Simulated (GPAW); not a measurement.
The system is CsCdF3.

```
CELL_PARAMETERS angstrom
4.48681 0.00000 0.00000
0.00000 4.48681 0.00000
0.00000 0.00000 4.48681
ATOMIC_POSITIONS crystal
Cs 0.00000 0.00000 0.00000
Cd 0.50000 0.50000 0.50000
F 0.50000 0.50000 0.00000
F 0.50000 0.00000 0.50000
F 0.00000 0.50000 0.50000
```

The cell is a database's computed one.

Program: GPAW 26.7.0. Alike in all runs: task band structure; cell as given; k mesh 5 × 5 × 5; cutoff (eV) 800; smearing fermi-dirac 0.05 eV.

Problem. Order these runs on this cell by their pressure, lowest first.
A. level LDA; potentials or basis PAW data sets generated in the run's folder for this functional, pw; spin off; band points 80
B. level RPBE; potentials or basis the program's PAW data sets (release 1.2.1) made for this functional, pw; spin SOC, no magnetisation; band points 60; spin axis theta (degrees) 90; spin axis phi (degrees) 0; soc after scf second variation
C. level PBE; potentials or basis PAW data sets generated in the run's folder for this functional, pw; spin off; band points 80

Solution. A (-5.7 GPa), C (1.5 GPa), B (5.0 GPa).

Caveats: spin-orbit coupling was added after a scalar SCF, so levels and gaps hold it while energy, forces, pressure and moments don't (some runs).

Wall times with 5 atoms in the input: RPBE band structure, 2.6 min; LDA band structure, 3.2 min; PBE band structure, 3.2 min. They ran on one thread of Arm Neoverse V2. Each time covers all that its run computed. The hosts were shared with other jobs, which can slow a run.
